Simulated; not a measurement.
# ZrB (Fm-3m): further runs

The runs below take ZrB through single point, with PBEsol.

Everything below comes from runs of the program. Logs are shortened: lines on timing, memory, paths and dates and some standing lists are left out, and cuts for length are marked.

### Step 1. The crystal as given

The structure is cubic, space group Fm-3m (No. 225). Conventional cell: a = 4.650 Å, b = 4.650 Å, c = 4.650 Å, α = 90.00°, β = 90.00°, γ = 90.00°. Zr (site symmetry m-3m) has 6 B at 2.33 Å as nearest neighbours. B (site symmetry m-3m) has 6 Zr at 2.33 Å as nearest neighbours.

### Step 2. Single point, PBEsol, 11.81 Å³/atom (volume scaled by 0.94)

File input.yaml:

```yaml
crystal:
  lattice:
    - [0.0, 2.2775377028, 2.2775377028]
    - [2.2775377028, 0.0, 2.2775377028]
    - [2.2775377028, 2.2775377028, 0.0]
  atoms:
    - { symbol: Zr, position: [0.0, 0.0, 0.0] }
    - { symbol: B, position: [0.5, 0.5, 0.5] }
kpoints:
  mp_grid: { grid: [10, 10, 10] }
scf:
  occupations: { method: fermi_dirac, width: 0.05 }
hamiltonian:
  xc: pbesol
  pseudopotentials: { kind: all_electron, lapw: { basis_error: 0.0005 } }
output:
  forces: true
  stress: true
  eigenvalues: true
```

Potentials or basis: all-electron LAPW, scalar-relativistic.

The run is started by

```sh
> dft run input.yaml --threads 1 --pin off --max-ram 3072MiB --backend cpu --events-out ev --progress --plain --runs-dir out
```

Log:

```text
Warning: RAYON_NUM_THREADS=1 ignored (pool sized by the plan → 1); use --threads N
LAPW: plane waves up to 8.520 Å⁻¹, error target 5.0e-4 eV per atom; small_component_spin mean_spin; B in spheres of 0.968 Å, 5 of its electrons in bands, Dirac shells []; Zr in spheres of 1.309 Å, 30 of its electrons in bands, Dirac shells [] (how accurate: hamiltonian.pseudopotentials.lapw.basis_error, Limitations)
Engine: dft, aarch64-unknown-linux-gnu
Pseudopotentials: kind: all_electron
Pseudopotential: Zr, LAPW, valence charge 30, lapw/all_electron/scalar/gaussian/Zr, Koelling and Harmon's equation, gaussian nucleus
Pseudopotential: B, LAPW, valence charge 5, lapw/all_electron/scalar/gaussian/B, Koelling and Harmon's equation, gaussian nucleus
Functional definition: PBEsol
  exchange = pbesol_x
  correlation = pbesol_c
Crystal: 2 atoms, lattice volume = 23.628 Å³
Basis set: ecut = 276.5367118862199 eV, 259 PW (Γ), exchange–correlation at level 2
Bands: 22, of which v1, the nominal top of the filled ones, is band 18 counted from 1 (17 counted from 0)
Symmetry: 48 space group operations
Space group: Fm-3m (ITA 225), of the structure as read, at distance tolerance 2.9e-5 Å
k-points: 47 of 1000
Non-local potential: Zr, projectors of the file, none
Non-local potential: B, projectors of the file, none
Initial density: superposition of atomic densities (chi_scale 0.1, normalization cell, long waves kept (reshape's long-wave potential 0.00 eV rms))
Initial wavefunctions: plane waves of lowest kinetic energy (no species holds an atomic orbital)
Functional: x = pbesol(κ = 0.804, μ = 0.12345679012345678), c = pbesol(β = 0.046)
iter 1 solved again at ethr=5.21e-3 eV; its pass at ethr=1.00e-1 eV (dr2=1.82e0 eV) is discarded
SCF iter   1: F=—  HF=-98545.760431 eV  |F-HF|=—  |Δ(HF+E_count)|=         —  Δρ=7.52e-2  dr2=1.82e0  ethr=5.21e-3  ⟨swp⟩=2.0  Hψ=6919  notcnv=0
preconditioner: auto → Kerker (q_TF=auto, 2.913 Å⁻¹)  [metal: Δε(μ)=0.121 eV  Ē_g=18.434 eV  σ=0.050 eV  W_gap=0.44  n_scr=14 (ndim 8)  ℏωp=27.5 eV  f_vac=0.000  D(μ)=1.30/eV (n_scr^D=14)]
SCF iter   2: F=—  HF=-98545.093669 eV  |F-HF|=—  |Δ(HF+E_count)|=   6.67e-1  Δρ=2.94e-2  dr2=2.89e-1  ethr=5.20e-3  ⟨swp⟩=2.8  Hψ=2840  notcnv=0
SCF iter   3: F=—  HF=-98545.036132 eV  |F-HF|=—  |Δ(HF+E_count)|=   5.75e-2  Δρ=1.43e-2  dr2=7.02e-2  ethr=8.25e-4  ⟨swp⟩=2.0  Hψ=3189  notcnv=0
iter 4 solved again at ethr=1.71e-6 eV; its pass at ethr=2.01e-4 eV (dr2=5.99e-4 eV) is discarded
SCF iter   4: F=—  HF=-98545.028212 eV  |F-HF|=—  |Δ(HF+E_count)|=         —  Δρ=1.90e-3  dr2=6.01e-4  ethr=1.71e-6  ⟨swp⟩=2.2  Hψ=5303  notcnv=0
the basis was enlarged: its passes take 139.2 KiB over the memory plan, 1 of 1 planned eigensolver slots
SCF iter   5: F=—  HF=-98545.027185 eV  |F-HF|=—  |Δ(HF+E_count)|=   1.03e-3  Δρ=1.08e-3  dr2=2.54e-4  ethr=1.71e-6  ⟨swp⟩=2.0  Hψ=2983  notcnv=0
SCF iter   6: F=—  HF=-98545.027165 eV  |F-HF|=—  |Δ(HF+E_count)|=   2.01e-5  Δρ=3.79e-4  dr2=4.57e-5  ethr=7.25e-7  ⟨swp⟩=2.0  Hψ=2983  notcnv=0
SCF iter   7: F=—  HF=-98545.027159 eV  |F-HF|=—  |Δ(HF+E_count)|=   6.25e-6  Δρ=5.23e-5  dr2=4.96e-7  ethr=1.31e-7  ⟨swp⟩=2.0  Hψ=2983  notcnv=0
SCF iter   8: F=—  HF=-98545.027159 eV  |F-HF|=—  |Δ(HF+E_count)|=   6.67e-8  Δρ=1.95e-5  dr2=1.01e-7  ethr=1.42e-9  ⟨swp⟩=2.0  Hψ=2983  notcnv=0
SCF iter   9: F=-98545.027159 eV  HF=-98545.027159 eV  |F-HF|=1.02e-9  |Δ(HF+E_count)|=   2.96e-8  Δρ=2.46e-6  dr2=1.06e-9  ethr=2.88e-10  ⟨swp⟩=2.8  Hψ=3053  notcnv=0
SCF 1 converged in 9 iterations: F = -98545.027159 eV  dr2 = 1.06e-9
SCF converged after 9 iterations
Free energy (F): -98545.027159 eV
Harris-Foulkes:  -98545.027159 eV  (|F-HF|=1.02e-9)
Internal energy: -98545.020213 eV  (E = F + TS)
E sigma→0 (E₀):  -98545.023686 eV
Entropy (-TS):   -0.006946 eV (-3.473 meV/atom)
Fermi energy:    17.302802 eV
--- Per-component energies (eV) ---
  E_band       = -4293.352951
  E_kinetic    = 101774.446422
  E_xc         = -3167.153566
  E_electrostatic = -197152.313069  (all electrons and nuclei)
  E_smearing   = -0.006946  (= −TS)
  E_closure    = 0.000000  (closes the sum)
  E_atoms      = -98529.939280  (free atoms, spherical and without spin; not in F)
  Σ components = -98545.027159   (vs F -98545.027159, Δ=0.00e0)
  Basis errors (estimates in eV, not in F): energy 1.9e-4 per atom: plane waves 1.7e-4 (9.8e-5 summed), levels above the bands 8.0e-38, relativity 1.4e-8, radial functions 2.1e-5, core shells 1.2e-12; eigenvalues (radial functions only) 2.4e-6; not estimated: angular momenta, meshes, grids; target (lapw.basis_error) 5.0e-4; muffin-tin radii B 0.968 Å, Zr 1.309 Å
--- Forces (eV/Å), atoms counted from 1 ---
  atom   1  Zr    -0.00000000     0.00000000     0.00000000
  atom   2  B      0.00000000    -0.00000000     0.00000000
  max |Σ_I F_I| component: 3.35e-30 eV/Å
--- Stress (GPa, compression-positive) ---
       47.970571       0.000000      -0.000000
        0.000000      47.970571      -0.000000
       -0.000000      -0.000000      47.970571
  P = ⅓ Tr σ = 47.9706 GPa (479.706 kbar)
--- Band table (eV; the first three rows and the last of 47) ---
  k-point 0: bands = ["-378.0567", "-291.1865", "-291.1865", "-291.1865", "-152.9170", "-148.6179", "-148.6179", "-148.6179", "-148.6049", "-148.6049", "-29.0958", "-6.8124", "-6.8124", "-6.8124", "8.9197", "19.2508", "19.2508", "19.2508", "21.2237", "21.2237", "21.2979", "21.2979"]
  k-point 1: bands = ["-378.0567", "-291.1865", "-291.1865", "-291.1865", "-152.9170", "-148.6179", "-148.6179", "-148.6179", "-148.6049", "-148.6049", "-29.0807", "-6.9369", "-6.8236", "-6.8236", "9.2178", "18.4610", "18.9620", "18.9620", "20.0010", "20.0010", "21.6934", "23.3895"]
  k-point 2: bands = ["-378.0567", "-291.1865", "-291.1865", "-291.1865", "-152.9170", "-148.6179", "-148.6179", "-148.6179", "-148.6049", "-148.6049", "-29.0410", "-7.2508", "-6.8524", "-6.8524", "10.0256", "17.0980", "17.6927", "17.6927", "20.5413", "20.5413", "22.1972", "25.7952"]
  k-point 46: bands = ["-378.0567", "-291.1865", "-291.1865", "-291.1865", "-152.9170", "-148.6179", "-148.6179", "-148.6179", "-148.6049", "-148.6049", "-28.8810", "-7.6661", "-7.4624", "-7.2408", "11.6501", "16.2126", "16.6043", "16.6210", "22.0038", "23.5788", "24.7626", "26.0923"]
```

It took 6.2 s on 1 thread of Arm Neoverse V2, shared host; peak memory 0.27 GiB.

Results:

```
Free energy            : -98545.0272 eV
Pressure               : 48.0 GPa
Band gap on the k mesh : none (metal or under the smearing width)
```

### Step 3. Single point, PBEsol, 12.07 Å³/atom (volume scaled by 0.96)

input.yaml, as its differences from that of step 2:

```diff
@@ -2,5 +2,5 @@
   lattice:
-    - [0.0, 2.2775377028, 2.2775377028]
-    - [2.2775377028, 0.0, 2.2775377028]
-    - [2.2775377028, 2.2775377028, 0.0]
+    - [0.0, 2.2935772291, 2.2935772291]
+    - [2.2935772291, 0.0, 2.2935772291]
+    - [2.2935772291, 2.2935772291, 0.0]
   atoms:
```

Potentials or basis: all-electron LAPW, scalar-relativistic.

The run is started by

```sh
> dft run input.yaml --threads 1 --pin off --max-ram 3072MiB --backend cpu --events-out ev --progress --plain --runs-dir out
```

Run time: 5.6 s. Hardware: 1 thread of Arm Neoverse V2, shared host; peak memory 0.27 GiB.

Results (log left out):

- Free energy: -98545.1669 eV
- Pressure: 41.2 GPa
- Band gap on the k mesh: none (metal or under the smearing width)

### Step 4. Single point, PBEsol, 12.32 Å³/atom (volume scaled by 0.98)

input.yaml, as its differences from that of step 3:

```diff
@@ -2,5 +2,5 @@
   lattice:
-    - [0.0, 2.2935772291, 2.2935772291]
-    - [2.2935772291, 0.0, 2.2935772291]
-    - [2.2935772291, 2.2935772291, 0.0]
+    - [0.0, 2.309395503, 2.309395503]
+    - [2.309395503, 0.0, 2.309395503]
+    - [2.309395503, 2.309395503, 0.0]
   atoms:
```

The run is started by

```sh
> dft run input.yaml --threads 1 --pin off --max-ram 3072MiB --backend cpu --events-out ev --progress --plain --runs-dir out
```

Run time: 5.5 s. Hardware: 1 thread of Arm Neoverse V2, shared host; peak memory 0.27 GiB.

It converged, with:

- Free energy: -98545.2862 eV
- Pressure: 34.9 GPa
- Band gap on the k mesh: none (metal or under the smearing width)

### Step 5. Single point, PBEsol, 12.57 Å³/atom

input.yaml, as its differences from that of step 4:

```diff
@@ -2,5 +2,5 @@
   lattice:
-    - [0.0, 2.309395503, 2.309395503]
-    - [2.309395503, 0.0, 2.309395503]
-    - [2.309395503, 2.309395503, 0.0]
+    - [0.0, 2.325, 2.325]
+    - [2.325, 0.0, 2.325]
+    - [2.325, 2.325, 0.0]
   atoms:
```

The run is started by

```sh
> dft run input.yaml --threads 1 --pin off --max-ram 3072MiB --backend cpu --events-out ev --progress --plain --runs-dir out
```

Run time: 6.1 s. Hardware: 1 thread of Arm Neoverse V2, shared host; peak memory 0.27 GiB.

The run converged. Its results:

- Free energy: -98545.3868 eV
- Pressure: 29.2 GPa
- Band gap on the k mesh: none (metal or under the smearing width)

### Step 6. Single point, PBEsol, 12.82 Å³/atom (volume scaled by 1.02)

input.yaml, as its differences from that of step 5:

```diff
@@ -2,5 +2,5 @@
   lattice:
-    - [0.0, 2.325, 2.325]
-    - [2.325, 0.0, 2.325]
-    - [2.325, 2.325, 0.0]
+    - [0.0, 2.3403977997, 2.3403977997]
+    - [2.3403977997, 0.0, 2.3403977997]
+    - [2.3403977997, 2.3403977997, 0.0]
   atoms:
```

Potentials or basis: all-electron LAPW, scalar-relativistic.

The run is started by

```sh
> dft run input.yaml --threads 1 --pin off --max-ram 3072MiB --backend cpu --events-out ev --progress --plain --runs-dir out
```

Run time: 6.2 s. Hardware: 1 thread of Arm Neoverse V2, shared host; peak memory 0.28 GiB.

Results (log left out):

| Quantity | Value |
| --- | --- |
| Free energy | -98545.4701 eV |
| Pressure | 24.0 GPa |
| Band gap on the k mesh | none (metal or under the smearing width) |

### Step 7. Single point, PBEsol, 13.07 Å³/atom (volume scaled by 1.04)

input.yaml, as its differences from that of step 6:

```diff
@@ -2,5 +2,5 @@
   lattice:
-    - [0.0, 2.3403977997, 2.3403977997]
-    - [2.3403977997, 0.0, 2.3403977997]
-    - [2.3403977997, 2.3403977997, 0.0]
+    - [0.0, 2.3555956139, 2.3555956139]
+    - [2.3555956139, 0.0, 2.3555956139]
+    - [2.3555956139, 2.3555956139, 0.0]
   atoms:
```

The run is started by

```sh
> dft run input.yaml --threads 1 --pin off --max-ram 3072MiB --backend cpu --events-out ev --progress --plain --runs-dir out
```

Run time: 6.2 s. Hardware: 1 thread of Arm Neoverse V2, shared host; peak memory 0.27 GiB.

It converged, with:

```
Free energy            : -98545.5376 eV
Pressure               : 19.1 GPa
Band gap on the k mesh : none (metal or under the smearing width)
```

### Step 8. Single point, PBEsol, 13.32 Å³/atom (volume scaled by 1.06)

input.yaml, as its differences from that of step 7:

```diff
@@ -2,5 +2,5 @@
   lattice:
-    - [0.0, 2.3555956139, 2.3555956139]
-    - [2.3555956139, 0.0, 2.3555956139]
-    - [2.3555956139, 2.3555956139, 0.0]
+    - [0.0, 2.3705998121, 2.3705998121]
+    - [2.3705998121, 0.0, 2.3705998121]
+    - [2.3705998121, 2.3705998121, 0.0]
   atoms:
```

The run is started by

```sh
> dft run input.yaml --threads 1 --pin off --max-ram 3072MiB --backend cpu --events-out ev --progress --plain --runs-dir out
```

It took 6.1 s on 1 thread of Arm Neoverse V2, shared host; peak memory 0.28 GiB.

It converged, with:

```
Free energy            : -98545.5906 eV
Pressure               : 14.7 GPa
Band gap on the k mesh : none (metal or under the smearing width)
```

### Step 9. For comparison

An earlier run on the cell as given: functional PBEsol; potentials or basis all-electron LAPW, scalar-relativistic; cutoff 245 eV (chosen from the basis error); basis error allowed 0.001 eV/atom; k mesh 10 × 10 × 10; occupations fermi-dirac, width 0.05 eV; no spin polarisation.

* Pressure: 29.2 GPa
* Band gap on the k mesh: none (metal or under the smearing width)
* Loewdin charges: Zr +0.56; B -0.54 e
